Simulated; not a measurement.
Trial inputs on GeSe

The reference input for the program (plane-wave DFT with PAW):

```yaml
crystal:
  lattice:
    - [0.0, 2.8084536552, 2.8084536552]
    - [2.8084536552, 0.0, 2.8084536552]
    - [2.8084536552, 2.8084536552, 0.0]
  atoms:
    - { symbol: Ge, position: [0.0, 0.0, 0.0] }
    - { symbol: Se, position: [0.5, 0.5, 0.5] }
basis:
  ecutwfc: 420
kpoints:
  mp_grid: { grid: [8, 8, 8] }
hamiltonian:
  xc: pbe
scf:
  occupations: { method: gaussian, width: 0.1 }
output:
  forces: true
  stress: true
  eigenvalues: true
```

Command:

```bash
dft run input.yaml --threads 1 --pin off --max-ram 1331MiB --backend cpu --events-out ev --progress --plain --runs-dir out
```

The run converges in 6 SCF iterations on 29 irreducible k-points: pressure 1.47 GPa, gap on the sampled k-points 0.14 eV. Time: 2.5 s on 1 thread of Arm Neoverse N1, with other jobs on the host, peak memory 0.32 GiB.

The inputs are trials, many of them unsound on purpose. Their numbers show the effect of the settings and aren't properties of the material. Each trial's input is given as a difference from the reference's; energies are extrapolated to zero smearing where there is one, and pressure is positive in compression.

Trial 1 (one atom moved):

```diff
 crystal:
   atoms:
-    - { symbol: Ge, position: [0.0, 0.0, 0.0] }
+    - { symbol: Ge, position: [-0.035606783, 0.035606783, 0.035606783] }
 kpoints:
-  mp_grid: { grid: [8, 8, 8] }
+  mp_grid: { grid: [1, 1, 1], shift: [0.5, 0.5, 0] }
 scf:
+  n_extra_bands: 1
+relax:
+  adjacent_minimum: "off"
+  f_tol: 0.01
+  max_steps: 30
+  cell: { p_target: -3 }
```

The relaxation ends after 10 steps and 55 SCF iterations, 1.62 eV per atom in free energy under its start, at 16.00 Å³/atom: energy 5.48 eV per atom below the reference, pressure -2.99 GPa, gap on the sampled k-points 7.81 eV. It took 7.2 s.

Trial 2 (strained):

```diff
 crystal:
   lattice:
-    - [0.0, 2.8084536552, 2.8084536552]
-    - [2.8084536552, 0.0, 2.8084536552]
-    - [2.8084536552, 2.8084536552, 0.0]
+    - [0.0395872813, 2.8328128464, 2.7664115083]
+    - [2.9027031989, -0.0467139932, 2.8527127828]
+    - [2.8352520125, 2.8516629345, 0.0207371932]
 kpoints:
-  mp_grid: { grid: [8, 8, 8] }
+  mp_grid: { grid: [6, 4, 5] }
 hamiltonian:
-  xc: pbe
+  xc: pw92
```

The run converges in 6 SCF iterations on 62 irreducible k-points: pressure -5.15 GPa, no gap. It took 4.8 s.